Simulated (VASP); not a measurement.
# Al2Ru (I4/mmm) in VASP: notebook

Runs on Al2Ru. Level: PBE. Tasks: single point.

Everything below comes from runs of VASP 6.6.1. Logs are shortened: lines on timing, memory, paths and dates and some standing lists are left out, and cuts for length are marked.

**1. The crystal as given**

Symmetry: I4/mmm, No. 139, tetragonal system. Conventional cell: a = 3.121 Å, b = 3.121 Å, c = 8.444 Å, α = 90.00°, β = 90.00°, γ = 90.00°. Ru (site symmetry 4/mmm) has 10 Al at 2.58 to 2.88 Å as nearest neighbours. Around Al (site symmetry 4mm) lie 5 Ru at 2.58 to 2.88 Å and 5 Al at 2.69 Å.

The cell comes from a database or a generator and needn't be the stable form of this composition.

**2. Single point, PBE**

INCAR reads:

```
PREC = Accurate
ENCUT = 450
EDIFF = 1E-6
ISMEAR = 1
SIGMA = 0.05
LREAL = F
LASPH = T
NELM = 100
ALGO = Normal
ISIF = 2
LWAVE = F
LCHARG = F
GGA = PE
ADDGRID = F
```

KPOINTS reads:

```
regular mesh
0
Gamma
  9 9 9
```

POSCAR reads:

```
Al2Ru
1.0
   -1.5604216200      1.5604216200      4.2218055900
    1.5604216200     -1.5604216200      4.2218055900
    1.5604216200      1.5604216200     -4.2218055900
Ru Al
1 2
Direct
    0.0000000000      0.0000000000      0.0000000000
    0.3407978100      0.3407978100      0.0000000000
    0.6592021900      0.6592021900      0.0000000000
```

Potentials or basis: VASP PAW PBE potentials, release 64 (Ru_pv, Al).

Run with:

```
cat potpaw_PBE.64/Ru_pv/POTCAR potpaw_PBE.64/Al/POTCAR > POTCAR
mpirun -np 1 vasp_std > vasp.out
```

OUTCAR:

```text
PREC = Accurate
   ENCUT = 450
   EDIFF = 1E-6
   ISMEAR = 1
   LREAL = F
   LASPH = T
   NELM = 100
   ISIF = 2
   GGA = PE

 Found     75 irreducible k-points:

 Following reciprocal coordinates:
            Coordinates               Weight
  0.000000  0.000000  0.000000      1.000000
  0.111111  0.000000 -0.000000      8.000000
  0.222222  0.000000 -0.000000      8.000000
  0.333333  0.000000 -0.000000      8.000000
  0.444444  0.000000 -0.000000      8.000000
  0.111111  0.111111 -0.000000      8.000000
   k-points           NKPTS =     75   k-points in BZ     NKDIM =     75   number of bands    NBANDS=     14
   number of dos      NEDOS =    301   number of ions     NIONS =      3
   total plane-waves  NPLWV =  46656
   dimension x,y,z NGX =    36 NGY =   36 NGZ =   36
   dimension x,y,z NGXF=    72 NGYF=   72 NGZF=   72
   ions per type =               1   2
   NGX,Y,Z   is equivalent  to a cutoff of  12.56, 12.56, 12.56 a.u.
   NGXF,Y,Z  is equivalent  to a cutoff of  25.13, 25.13, 25.13 a.u.
 SYSTEM =  unknown system
   PREC   = accura    normal or accurate (medium, high low for compatibility)
   ISTART =      0    job   : 0-new  1-cont  2-samecut
   ICHARG =      2    charge: 1-file 2-atom 10-const
   ISPIN  =      1    spin polarized calculation?
   LNONCOLLINEAR =      F non collinear calculations
   LSORBIT =      F    spin-orbit coupling
   LASPH  =      T    aspherical Exc in radial PAW
   ENCUT  =  450.0 eV  33.07 Ry    5.75 a.u.   8.24  8.24  8.24*2*pi/ulx,y,z
   NELM   =    100;   NELMIN=  2; NELMDL= -5     # of ELM steps
   EDIFF  = 0.1E-05   stopping-criterion for ELM
   LREAL  =      F    real-space projection
   EDIFFG = 0.1E-04   stopping-criterion for IOM
   NSW    =      0    number of steps for IOM
   IBRION =     -1    ionic relax: 0-MD 1-quasi-New 2-CG
   NFREE  =      0    steps in history (QN), initial steepest desc. (CG)
   ISIF   =      2    stress and relaxation
   ISYM   =      2    0-nonsym 1-usesym 2-fastsym
   POTIM  = 0.5000    time-step for ionic-motion
   TEBEG  =    0.0;   TEEND  =   0.0 temperature during run
   PSTRESS=    0.0 pullay stress
   NELECT =      20.0000    total number of electrons
   NUPDOWN=      -1.0000    fix difference up-down
   EMIN   =  10.00;   EMAX   =-10.00  energy-range for DOS
   EFERMI =   0.00;   METHOD = LEGACY
   ISMEAR =     1;   SIGMA  =   0.05  broadening in eV -4-tet -1-fermi 0-gaus
   EFERMI_NEDOS =   21; number of points for ismear=-14 and -15
   IALGO  =     38    algorithm
   IMIX   =      4    mixing-type and parameters
     AMIX     =   0.40;   BMIX     =  1.00
     AMIX_MAG =   1.60;   BMIX_MAG =  1.00
  volume/ion in A,a.u.               =      13.71        92.49
  Fermi-wavevector in a.u.,A,eV,Ry     =   1.287471  2.432967 22.552766  1.657582
  Thomas-Fermi vector in A             =   2.419483
   LORBIT       =      0    0 simple, 1 ext, 2 COOP (PROOUT), +10 PAW based schemes
   GGA     = PE    functional components
   LHFCALC =     F    Hartree Fock is set to
   AEXX    =    0.0000 exact exchange contribution
   IVDW    =     0    specifies the selected vdW correction
   LEPSILON=     F    determine dielectric tensor
   LRPA    =     F    only Hartree local field effects (RPA)
 non-spin polarized calculation
 Methfessel and Paxton  Order N= 1 SIGMA  =   0.05
  energy-cutoff  :      450.00
  volume of cell :       41.12
 maximum number of plane-waves:       915
 NGX is ok and might be reduce to    36
   NGX = 17   NGY = 17   NGZ = 17

 number of electron      19.9999999 magnetization

 Free energy of the ion-electron system (eV)
  ---------------------------------------------------
  ext. energy  EPLUGINS =         0.00000000
  ---------------------------------------------------
  free energy    TOTEN  =       -18.70399126 eV

  energy without entropy =      -18.70389059  energy(sigma->0) =      -18.70395770

 E-fermi :  10.6681     XC(G=0): -11.9215

 val. band max:       10.6667049963   @ k =  -0.4444  -0.4444   0.1111
 cond. band min:      10.7441851666   @ k =  -0.3333   0.3333   0.3333
 fundamental gap:      0.0774801703
 Fermi energy:        10.6681120859

 k-point     1 :       0.0000    0.0000    0.0000
  band No.  band energies     occupation
      1     -32.0114      2.00000
      2     -32.0114      2.00000
      3     -31.9340      2.00000
      4      -0.3036      2.00000
      5       5.2021      2.00000
      6       6.8275      2.00000
      7       8.6283      2.00000
      8       8.6283      2.00000
      9       8.6390      2.00000
     10       9.6555      2.00000
     11      13.0198      0.00000
     12      15.2906      0.00000
     13      16.7607      0.00000
     14      16.7607      0.00000

 k-point     2 :       0.1111    0.0000   -0.0000
  band No.  band energies     occupation
      1     -32.0269      2.00000
      2     -32.0100      2.00000
      3     -31.9326      2.00000
      4      -0.0728      2.00000
      5       5.3031      2.00000
      6       6.9027      2.00000
      7       7.7529      2.00000
      8       8.6886      2.00000
      9       9.2969      2.00000
     10       9.4152      2.00000
     11      13.0910      0.00000
     12      14.3535      0.00000
     13      15.8410      0.00000
     14      16.5375      0.00000

 k-point     3 :       0.2222    0.0000   -0.0000
  band No.  band energies     occupation
      1     -32.0664      2.00000
      2     -32.0066      2.00000
      3     -31.9288      2.00000
      4       0.6017      2.00000
      5       5.5113      2.00000
      6       6.8490      2.00000
      7       7.2027      2.00000
      8       8.8215      2.00000
      9       8.9176      2.00000
     10       9.2203      2.00000
     11      12.6654      0.00000
     12      13.7880      0.00000
     13      14.7121      0.00000
     14      16.6344      0.00000

 k-point     4 :       0.3333    0.0000   -0.0000
  band No.  band energies     occupation
      1     -32.1108      2.00000
      2     -32.0026      2.00000
      3     -31.9245      2.00000
      4       1.6643      2.00000
      5       5.3987      2.00000
      6       6.4134      2.00000
      7       7.2583      2.00000
      8       8.3879      2.00000
      9       8.5604      2.00000
     10       9.0467      2.00000
     11      11.7023      0.00000
     12      13.9746      0.00000
     13      14.7424      0.00000
     14      16.9828      0.00000

 k-point     5 :       0.4444    0.0000   -0.0000
  band No.  band energies     occupation
      1     -32.1397      2.00000
      2     -32.0001      2.00000
      3     -31.9217      2.00000
      4       2.9917      2.00000
      5       4.4932      2.00000
      6       6.0847      2.00000
      7       7.5333      2.00000
      8       8.0492      2.00000
      9       8.1041      2.00000
     10       9.1773      2.00000
     11      11.2630     -0.00000
     12      13.7069      0.00000
     13      15.5994      0.00000
     14      17.4921      0.00000

 k-point     6 :       0.1111    0.1111   -0.0000
  band No.  band energies     occupation
      1     -32.0260      2.00000
      2     -32.0250      2.00000
      3     -31.9312      2.00000
      4       0.2087      2.00000
      5       5.2484      2.00000
      6       6.9717      2.00000
      7       7.7615      2.00000
      8       8.1992      2.00000
      9       9.1458      2.00000
     10       9.6326      2.00000
     11      13.4864      0.00000
     12      14.0547      0.00000
     13      14.7242      0.00000
     14      16.4743      0.00000

 [... further k-points ...]

------------------------ aborting loop because EDIFF is reached ----------------------------------------

  FORCE on cell =-STRESS in cart. coord.  units (eV):
  Direction    XX          YY          ZZ          XY          YZ          ZX
  --------------------------------------------------------------------------------------
  -------------------------------------------------------------------------------------
  Total        1.1001871      1.1001871      0.8210780      0.0000000      0.0000000      0.0000000
  in kB       42.8681756     42.8681756     31.9928467      0.0000000      0.0000000      0.0000000
  external PRESSURE =      39.2430660 kB  Pullay stress =       0.0000000 kB

 VOLUME and BASIS-vectors are now :
 -----------------------------------------------------------------------------
  energy-cutoff  :      450.00
  volume of cell :       41.12
      direct lattice vectors                 reciprocal lattice vectors
    -1.560421620  1.560421620  4.221805590     0.000000000  0.320426219  0.118432739
     1.560421620 -1.560421620  4.221805590     0.320426219  0.000000000  0.118432739
     1.560421620  1.560421620 -4.221805590     0.320426219  0.320426219  0.000000000

 POSITION                                       TOTAL-FORCE (eV/Angst)
 -----------------------------------------------------------------------------------
      0.00000      0.00000      0.00000        -0.000000     -0.000000     -0.000000
      0.00000      0.00000      2.87756        -0.000000     -0.000000     -0.047215
      0.00000      0.00000      5.56605         0.000000      0.000000      0.047215
 -----------------------------------------------------------------------------------
    total drift:                                0.000000     -0.000000      0.000000

  FREE ENERGIE OF THE ION-ELECTRON SYSTEM (eV)
  ---------------------------------------------------
  free  energy   TOTEN  =       -18.7039912615 eV

  energy  without entropy=      -18.7038905884  energy(sigma->0) =      -18.70395770
```

Wall time 31 s (1 thread of Intel Xeon 6975P-C (Granite Rapids), shared host); peak memory 0.2 GiB.

These settings aren't checked as converged: the numbers below hold their error.

What came out:

| Quantity | Value |
| --- | --- |
| Free energy | -18.7040 eV |
| Pressure | 3.9 GPa |
| Largest force | 0.047 eV/Å |
| Band gap on the k mesh | none (metal or under the smearing width) |

**3. Single point, PBE**

INCAR, as its differences from that of step 2:

```diff
@@ -4,3 +4,3 @@
 ISMEAR = 1
-SIGMA = 0.05
+SIGMA = 0.02
 LREAL = F
```

KPOINTS is that of step 2.

POSCAR is that of step 2.

Potentials or basis: VASP PAW PBE potentials, release 64 (Ru_pv, Al).

Run with:

```
cat potpaw_PBE.64/Ru_pv/POTCAR potpaw_PBE.64/Al/POTCAR > POTCAR
mpirun -np 1 vasp_std > vasp.out
```

OUTCAR:

```text
PREC = Accurate
   ENCUT = 450
   EDIFF = 1E-6
   ISMEAR = 1
   LREAL = F
   LASPH = T
   NELM = 100
   ISIF = 2
   GGA = PE

 Found     75 irreducible k-points:

 Following reciprocal coordinates:
            Coordinates               Weight
  0.000000  0.000000  0.000000      1.000000
  0.111111  0.000000 -0.000000      8.000000
  0.222222  0.000000 -0.000000      8.000000
  0.333333  0.000000 -0.000000      8.000000
  0.444444  0.000000 -0.000000      8.000000
  0.111111  0.111111 -0.000000      8.000000
   k-points           NKPTS =     75   k-points in BZ     NKDIM =     75   number of bands    NBANDS=     14
   number of dos      NEDOS =    301   number of ions     NIONS =      3
   total plane-waves  NPLWV =  46656
   dimension x,y,z NGX =    36 NGY =   36 NGZ =   36
   dimension x,y,z NGXF=    72 NGYF=   72 NGZF=   72
   ions per type =               1   2
   NGX,Y,Z   is equivalent  to a cutoff of  12.56, 12.56, 12.56 a.u.
   NGXF,Y,Z  is equivalent  to a cutoff of  25.13, 25.13, 25.13 a.u.
 SYSTEM =  unknown system
   PREC   = accura    normal or accurate (medium, high low for compatibility)
   ISTART =      0    job   : 0-new  1-cont  2-samecut
   ICHARG =      2    charge: 1-file 2-atom 10-const
   ISPIN  =      1    spin polarized calculation?
[... 72 lines left out ...]
      9       8.6390      2.00000
     10       9.6555      2.00000
     11      13.0198      0.00000
     12      15.2906      0.00000
     13      16.7607      0.00000
     14      16.7607      0.00000
[... 71 lines left out ...]
      1     -32.0261      2.00000
      2     -32.0251      2.00000
      3     -31.9310      2.00000
      4       0.2088      2.00000
      5       5.2484      2.00000
      6       6.9717      2.00000
      7       7.7615      2.00000
      8       8.1993      2.00000
      9       9.1457      2.00000
     10       9.6326      2.00000
     11      13.4865      0.00000
     12      14.0547      0.00000
     13      14.7242      0.00000
     14      16.4743      0.00000

 [... further k-points ...]

------------------------ aborting loop because EDIFF is reached ----------------------------------------

  FORCE on cell =-STRESS in cart. coord.  units (eV):
  Direction    XX          YY          ZZ          XY          YZ          ZX
  --------------------------------------------------------------------------------------
  -------------------------------------------------------------------------------------
  Total        1.0999563      1.0999563      0.8216167      0.0000000     -0.0000000      0.0000000
  in kB       42.8591821     42.8591821     32.0138358      0.0000000     -0.0000000      0.0000000
  external PRESSURE =      39.2440667 kB  Pullay stress =       0.0000000 kB

 VOLUME and BASIS-vectors are now :
 -----------------------------------------------------------------------------
  energy-cutoff  :      450.00
  volume of cell :       41.12
      direct lattice vectors                 reciprocal lattice vectors
    -1.560421620  1.560421620  4.221805590     0.000000000  0.320426219  0.118432739
     1.560421620 -1.560421620  4.221805590     0.320426219  0.000000000  0.118432739
     1.560421620  1.560421620 -4.221805590     0.320426219  0.320426219  0.000000000

 POSITION                                       TOTAL-FORCE (eV/Angst)
 -----------------------------------------------------------------------------------
      0.00000      0.00000      0.00000         0.000000      0.000000     -0.000000
      0.00000      0.00000      2.87756        -0.000000     -0.000000     -0.047140
      0.00000      0.00000      5.56605         0.000000      0.000000      0.047140
 -----------------------------------------------------------------------------------
    total drift:                                0.000000     -0.000000      0.000000

  FREE ENERGIE OF THE ION-ELECTRON SYSTEM (eV)
  ---------------------------------------------------
  free  energy   TOTEN  =       -18.7039065493 eV

  energy  without entropy=      -18.7038446357  energy(sigma->0) =      -18.70388591
```

stdout:

```text
POSCAR found type information on POSCAR RuAl
 POSCAR found :  2 types and       3 ions
 scaLAPACK will be used
 LDA part: xc-table for (Slater+PW92), standard interpolation
 POSCAR, INCAR and KPOINTS ok, starting setup
 FFT: planning ... GRIDC
 FFT: planning ... GRID_SOFT
 FFT: planning ... GRID
 WAVECAR not read
 entering main loop
```

Run time: 34 s. Hardware: 1 thread of Intel Xeon 6975P-C (Granite Rapids), shared host; peak memory 0.21 GiB.

These settings aren't checked as converged: the numbers below hold their error.

Results:

* Free energy: -18.7039 eV
* Pressure: 3.9 GPa
* Largest force: 0.047 eV/Å
* Band gap on the k mesh: none (metal or under the smearing width)

**4. Single point, PBE**

INCAR, as its differences from that of step 3:

```diff
@@ -3,4 +3,4 @@
 EDIFF = 1E-6
-ISMEAR = 1
-SIGMA = 0.02
+ISMEAR = -5
+SIGMA = 0.1
 LREAL = F
```

KPOINTS is that of step 3.

POSCAR is that of step 3.

Run with:

```
cat potpaw_PBE.64/Ru_pv/POTCAR potpaw_PBE.64/Al/POTCAR > POTCAR
mpirun -np 1 vasp_std > vasp.out
```

Run time: 33 s. Hardware: 1 thread of Intel Xeon 6975P-C (Granite Rapids), shared host; peak memory 0.21 GiB.

The run converged, but some of its settings lie outside the range that counts as converged, so its numbers aren't taken as properties of the crystal.

Results:

| Quantity | Value |
| --- | --- |
| Free energy | -18.7029 eV |
| Pressure | 3.9 GPa |
| Largest force | 0.063 eV/Å |
| Band gap on the k mesh | none (metal or under the smearing width) |

Caveat: tetrahedron occupations give inexact forces and stress in metals.

**5. Single point, PBE**

INCAR, as its differences from that of step 4:

```diff
@@ -3,3 +3,3 @@
 EDIFF = 1E-6
-ISMEAR = -5
+ISMEAR = 0
 SIGMA = 0.1
```

KPOINTS is that of step 4.

POSCAR is that of step 4.

Run with:

```
cat potpaw_PBE.64/Ru_pv/POTCAR potpaw_PBE.64/Al/POTCAR > POTCAR
mpirun -np 1 vasp_std > vasp.out
```

It took 31 s on 1 thread of Intel Xeon 6975P-C (Granite Rapids), shared host; peak memory 0.22 GiB.

The run converged, but some of its settings lie outside the range that counts as converged, so its numbers aren't taken as properties of the crystal.

What came out:

- Free energy: -18.7046 eV
- Pressure: 3.9 GPa
- Largest force: 0.047 eV/Å
- Band gap on the k mesh: none (metal or under the smearing width)

**6. Single point, PBE**

INCAR, as its differences from that of step 5:

```diff
@@ -3,3 +3,3 @@
 EDIFF = 1E-6
-ISMEAR = 0
+ISMEAR = -1
 SIGMA = 0.1
```

KPOINTS is that of step 5.

POSCAR is that of step 5.

Potentials or basis: VASP PAW PBE potentials, release 64 (Ru_pv, Al).

Run with:

```
cat potpaw_PBE.64/Ru_pv/POTCAR potpaw_PBE.64/Al/POTCAR > POTCAR
mpirun -np 1 vasp_std > vasp.out
```

Wall time 35 s (1 thread of Intel Xeon 6975P-C (Granite Rapids), shared host); peak memory 0.22 GiB.

These settings aren't checked as converged: the numbers below hold their error.

What came out:

| Quantity | Value |
| --- | --- |
| Free energy | -18.7082 eV |
| Pressure | 4.0 GPa |
| Largest force | 0.037 eV/Å |
| Band gap on the k mesh | none (metal or under the smearing width) |

**7. The reference run**

An earlier run on the cell as given: functional PBE; potentials or basis VASP PAW PBE potentials, release 64 (Ru_pv, Al); cutoff 520 eV; k mesh 12 × 12 × 12; occupations fermi-dirac, width 0.05 eV; no spin polarisation.

- Pressure: 3.9 GPa
- Largest force: 0.055 eV/Å
- Band gap on the k mesh: none (metal or under the smearing width)
